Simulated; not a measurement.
# NaCrO2 (R-3m): single point with PBE

Aim: the single point of NaCrO2 with PBE.

Everything below comes from runs of the program. Logs are shortened: lines on timing, memory, paths and dates and some standing lists are left out, and cuts for length are marked.

### 1 The crystal as given

Symmetry: R-3m, No. 166, trigonal system. Conventional cell: a = 2.991 Å, b = 2.991 Å, c = 15.762 Å, α = 90.00°, β = 90.00°, γ = 120.00°. Cr (site symmetry -3m) has 6 O at 2.02 Å as nearest neighbours. Na (site symmetry -3m) has 6 O at 2.34 Å as nearest neighbours. O (site symmetry 3m) is surrounded by 3 Cr at 2.02 Å.

The cell is a database's computed one.

### 2 Single point, PBE, collinear spin, ferromagnetic start

The input, input.yaml:

```yaml
crystal:
  lattice:
    - [1.4954021916, 0.8633708579, 5.2541103959]
    - [-1.4954021916, 0.8633708579, 5.2541103959]
    - [0.0, -1.7267417157, 5.2541103959]
  atoms:
    - { symbol: Cr, position: [0.0, 0.0, 0.0], spin: 3.0 }
    - { symbol: Na, position: [0.5, 0.5, 0.5] }
    - { symbol: O, position: [0.73280372, 0.73280372, 0.73280372] }
    - { symbol: O, position: [0.26719628, 0.26719628, 0.26719628] }
hamiltonian:
  xc: pbe
  pseudopotentials: { kind: paw }
magnetization:
  spin_polarized: true
kpoints:
  mp_grid: { grid: [10, 10, 10] }
scf:
  occupations: { method: gaussian, width: 0.1 }
output:
  forces: true
  stress: true
  eigenvalues: true
```

Potentials or basis: built-in PAW.

The run is started by

```console
> dft run input.yaml --threads 2 --pin off --max-ram 5632MiB --backend cpu --events-out ev --progress --plain --runs-dir out
```

The program printed:

```text
Warning: RAYON_NUM_THREADS=2 ignored (pool sized by the plan → 2); use --threads N
basis.fft_grid_basis auto: the FFT boxes are laid along the combinations [[1, 0, -1], [0, 1, -1], [0, 0, 1]] of the cell's own vectors, 2.991, 2.991 and 5.531 Å long. The dense box has 20×20×40 points. Along the cell's own vectors, as sized, it would have 40×40×40, 4.00 times as many. Of the 12 symmetry operations that the crystal satisfies within crystal.symmetry.tolerance (time reversal apart; of a slab, those that keep its plane) the dense box along the cell's own vectors carries 12, and the one as laid loses 8 of those. basis.fft_grid_basis: typed keeps the cell's own vectors: state it where this run's energies or levels are differenced outside the engine with another run's, or held beside a run that keeps those vectors.
Engine: dft, aarch64-unknown-linux-gnu
Pseudopotentials: kind: paw
Pseudopotential: Cr, paw, valence charge 14, recommended cutoff 420 eV (normal), Cr.paw
Pseudopotential: Na, paw, valence charge 9, recommended cutoff 420 eV (normal), Na.paw
Pseudopotential: O, paw, valence charge 6, recommended cutoff 420 eV (normal), O.paw
Functional definition: PBE
  parameter kappa = 0.804
  parameter beta = 0.06672455060314922
  exchange = pbe_x(kappa = kappa, mu = beta*pi^2/3)
  correlation = pbe_c(beta = beta)
Crystal: 4 atoms, lattice volume = 40.701 Å³
Basis set: ecut = 420 eV, 791 PW (Γ), FFT grids on a1−a3, a2−a3, a3, exchange–correlation on 40×40×80 points (8 copies of the dense FFT grid, shifted against one another)
Bands: 23, of which v1, the nominal top of the filled ones, is band 18 counted from 1 (17 counted from 0)
Symmetry: 12 space group operations
Space group: R-3m (ITA 166), of the structure as read, at distance tolerance 3.4e-5 Å
Magnetic group: BNS 166.97 (UNI 1327), of the structure as read, at distance tolerance 3.4e-5 Å
k-points: 116 of 1000
Non-local potential: Cr, projectors of the file, l = 0: 3, l = 1: 2, l = 2: 3, l = 3: 1
Non-local potential: Na, projectors of the file, l = 0: 3, l = 1: 2, l = 2: 1
Non-local potential: O, projectors of the file, l = 0: 2, l = 1: 2, l = 2: 1
PAW form: soft (Blöchl's): semilocal exchange-correlation on the pseudo side does not see the compensation charge
PAW one-centre angular grid: Cr, 590 points (default); XC on 64 Gauss nodes
PAW one-centre angular grid: Na, 110 points (default); XC on 64 Gauss nodes
PAW one-centre angular grid: O, 110 points (default); XC on 64 Gauss nodes
Initial density: superposition of atomic densities (chi_scale 0.1, normalization cell, long waves kept (reshape's long-wave potential 0.10 eV rms))
Starting moments: Σ|m| = 3 μB on 1 of 4 sites
Initial wavefunctions: pseudopotential atomic-orbital guess
Functional: x = pbe(κ = 0.804, μ = 0.2195149727645171), c = pbe(β = 0.06672455060314922)
SCF iter   1: F=—  HF=-6002.241112 eV  |F-HF|=—  |Δ(HF+E_count)|=         —  Δρ=5.21e-2 (↑5.21e-2 ↓4.51e-2)  dr2=1.88e0  dr2_m=3.53e-1  M=3.000 μB ∫|m|=3.051 μB  β_m=0.30  ethr=3.10e-3  ⟨swp⟩=4.6  Hψ=19160  notcnv=0
Mixer restart at iter 1: flushing history
preconditioner: auto → none  [insulator: Δε(μ)=0.836 eV  Ē_g=16.185 eV  σ=0.100 eV  W_gap=1.00  n_scr=16 (ndim 8)  ℏωp=29.1 eV  f_vac=0.000  D(μ)=0.00/eV (n_scr^D=0)  ε∞_Penn≈4.2]
SCF iter   2: F=—  HF=-6001.715485 eV  |F-HF|=—  |Δ(HF+E_count)|=   5.26e-1  Δρ=3.88e-2 (↑3.88e-2 ↓2.58e-2)  dr2=3.76e-1  dr2_m=2.27e-1  M=3.000 μB ∫|m|=3.068 μB  β_m=0.44  ethr=3.10e-3  ⟨swp⟩=2.2  Hψ=11191  notcnv=0  defer=165
SCF iter   3: F=—  HF=-6001.641605 eV  |F-HF|=—  |Δ(HF+E_count)|=   7.39e-2  Δρ=1.37e-2 (↑1.37e-2 ↓1.35e-2)  dr2=1.54e-1  dr2_m=3.00e-2  M=3.000 μB ∫|m|=3.049 μB  β_m=0.46  ethr=1.08e-3  ⟨swp⟩=2.0  Hψ=10822  notcnv=0  defer=165
SCF iter   4: F=—  HF=-6001.647575 eV  |F-HF|=—  |Δ(HF+E_count)|=   5.97e-3  Δρ=7.57e-3 (↑7.57e-3 ↓5.74e-3)  dr2=2.99e-2  dr2_m=5.98e-3  M=3.000 μB ∫|m|=3.054 μB  β_m=0.44  ethr=4.39e-4  ⟨swp⟩=2.1  Hψ=8483  notcnv=0  defer=165
SCF iter   5: F=—  HF=-6001.643595 eV  |F-HF|=—  |Δ(HF+E_count)|=   3.98e-3  Δρ=1.65e-3 (↑1.65e-3 ↓1.30e-3)  dr2=8.03e-4  dr2_m=5.47e-4  M=3.000 μB ∫|m|=3.047 μB  β_m=0.48  ethr=8.56e-5  ⟨swp⟩=2.3  Hψ=9930  notcnv=0  defer=181
SCF iter   6: F=—  HF=-6001.644078 eV  |F-HF|=—  |Δ(HF+E_count)|=   4.83e-4  Δρ=5.71e-4 (↑5.71e-4 ↓5.27e-4)  dr2=2.99e-5  dr2_m=9.86e-5  M=3.000 μB ∫|m|=3.045 μB  β_m=0.74  ethr=2.30e-6  ⟨swp⟩=2.0  Hψ=9350  notcnv=0  defer=182
SCF iter   7: F=—  HF=-6001.644199 eV  |F-HF|=—  |Δ(HF+E_count)|=   1.21e-4  Δρ=1.46e-4 (↑1.46e-4 ↓1.04e-4)  dr2=9.50e-6  dr2_m=4.83e-6  M=3.000 μB ∫|m|=3.042 μB  β_m=0.74  ethr=8.54e-8  ⟨swp⟩=2.0  Hψ=9396  notcnv=0  defer=182
SCF iter   8: F=—  HF=-6001.644199 eV  |F-HF|=—  |Δ(HF+E_count)|=   2.06e-7  Δρ=4.51e-5 (↑4.51e-5 ↓4.18e-5)  dr2=3.98e-7  dr2_m=5.91e-7  M=3.000 μB ∫|m|=3.041 μB  β_m=0.81  ethr=2.72e-8  ⟨swp⟩=2.0  Hψ=8230  notcnv=0  defer=182
SCF iter   9: F=—  HF=-6001.644199 eV  |F-HF|=—  |Δ(HF+E_count)|=   7.61e-8  Δρ=8.44e-6 (↑8.44e-6 ↓4.34e-6)  dr2=5.59e-8  dr2_m=4.93e-9  M=3.000 μB ∫|m|=3.041 μB  β_m=0.84  ethr=1.14e-9  ⟨swp⟩=2.0  Hψ=9338  notcnv=0  defer=182
SCF iter  10: F=-6001.644199 eV  HF=-6001.644199 eV  |F-HF|=6.37e-11  |Δ(HF+E_count)|=   1.02e-8  Δρ=6.63e-7 (↑5.47e-7 ↓6.63e-7)  dr2=2.55e-10  dr2_m=9.23e-11  M=3.000 μB ∫|m|=3.041 μB  ethr=1.60e-10  ⟨swp⟩=4.5  Hψ=18893  notcnv=0
SCF 1 converged in 10 iterations: F = -6001.644199 eV  dr2 = 2.55e-10
SCF converged after 10 iterations
Magnetization: 3.0000 μB (19.0000 up, 16.0000 down)
Absolute magnetization: 3.0430 μB (∫|ρ↑−ρ↓|, with the PAW one-centre terms)
Spin contamination: 0.0179 ħ² per cell (⟨S²⟩ above its minimum at these occupations)
Per-site moments (μB) at R_I (Å): [(2.4260508046384395, 0.832022754368431), (0.00017598464549707418, 0.9667414355735523), (0.025450963090874797, 0.832022754368431), (0.025450963090875113, 0.832022754368431)]
Free energy (F): -6001.644199 eV
Harris-Foulkes:  -6001.644199 eV  (|F-HF|=6.37e-11)
Internal energy: -6001.644199 eV  (E = F + TS)
E sigma→0 (E₀):  -6001.644199 eV
Fermi energy:    11.347063 eV
--- Per-component energies (eV) ---
  E_band       = -398.565938
  E_kinetic    = 814.406093
  E_local      = -3313.452688  (includes V_loc(G=0)·N_el)
  E_nonlocal   = 292.777086
  E_hartree    = 1287.816100
  E_xc         = -326.865766
  E_vxc        = -417.382614  (∫ρ·V_xc dr)
  E_paw        = -1775.341492  (= ΣΔE_a)
  E_vpaw       = -350.550534  (= ΣTr[D̂ρ^β])
  E_aug_tail   = 0.005167  (compensation charges beyond the density's cutoff)
  E_ewald      = -2980.988699
  E_smearing   = -0.000000  (= −TS)
  E_closure    = 0.000000  (closes the sum)
  Σ components = -6001.644199   (vs F -6001.644199, Δ=0.00e0)
--- Forces (eV/Å), atoms counted from 1 ---
  atom   1  Cr    -0.00000000     0.00000000    -0.00000000
  atom   2  Na    -0.00000000     0.00000000     0.00000000
  atom   3  O     -0.00000000    -0.00000000    -0.03996410
  atom   4  O      0.00000000     0.00000000     0.03996410
  max |Σ_I F_I| component: 6.94e-18 eV/Å
--- Stress (GPa, compression-positive) ---
        4.454417       0.000000       0.000000
        0.000000       4.454417      -0.000000
        0.000000      -0.000000       3.944021
  P = ⅓ Tr σ = 4.2843 GPa (42.843 kbar)
--- Band table (eV; the first three rows and the last of 232) ---
  k-point 0 ↑: bands = ["-62.2098", "-40.7325", "-33.5726", "-33.4872", "-33.4872", "-12.7249", "-12.5707", "-12.5707", "-8.9273", "-7.3907", "3.8967", "5.4406", "5.4406", "7.9579", "8.2498", "8.2498", "9.4851", "9.4851", "10.4541", "13.3573", "13.3573", "13.8718", "17.7451"]
  k-point 1 ↑: bands = ["-62.2081", "-40.7301", "-33.5696", "-33.5035", "-33.4908", "-12.7146", "-12.5996", "-12.5758", "-8.8188", "-7.4131", "4.0573", "5.2911", "5.5109", "7.5899", "7.9564", "8.0583", "9.6440", "9.7402", "10.4905", "13.0925", "13.3213", "14.3475", "18.1991"]
  k-point 2 ↑: bands = ["-62.2034", "-40.7238", "-33.5621", "-33.5458", "-33.5003", "-12.6888", "-12.6712", "-12.5892", "-8.5323", "-7.4669", "4.4642", "5.0393", "5.6844", "6.4076", "7.4831", "8.1041", "9.7358", "10.0943", "10.5627", "12.6670", "13.2650", "15.4696", "19.0305"]
  k-point 115 ↓: bands = ["-59.2375", "-40.7333", "-30.6086", "-30.5960", "-30.5960", "-12.7519", "-12.5713", "-12.5713", "-8.5800", "-7.5732", "5.2193", "6.0090", "6.0090", "6.7516", "8.2140", "8.2140", "12.6051", "12.6051", "13.3309", "14.7163", "14.7163", "15.9461", "17.2848"]
```

It took 7.5 s on 2 threads of Arm Neoverse V2, shared host; peak memory 0.41 GiB.

Results:

```yaml
Free_energy: -6001.6442 eV
Pressure: 4.3 GPa
Largest_force: 0.040 eV/Å
Band_gap_on_the_k_mesh: 1.33 eV, indirect (least direct gap 1.55 eV)
Net_moment: 3.00 μB per cell
Absolute_moment: 3.04 μB per cell
Site_moments: Cr +2.43; Na +0.00; O +0.03 μB
```

Forces in eV/Å, atoms in the order of the input:
```
Cr   0.000  0.000  0.000
Na   0.000  0.000  0.000
O    0.000  0.000 -0.040
O    0.000  0.000  0.040
```

Caveat: the pressure holds a Pulay correction of +0.6 GPa for the finite cutoff; a cell with one magnetic atom can't hold antiferromagnetic order, which such compounds often take.
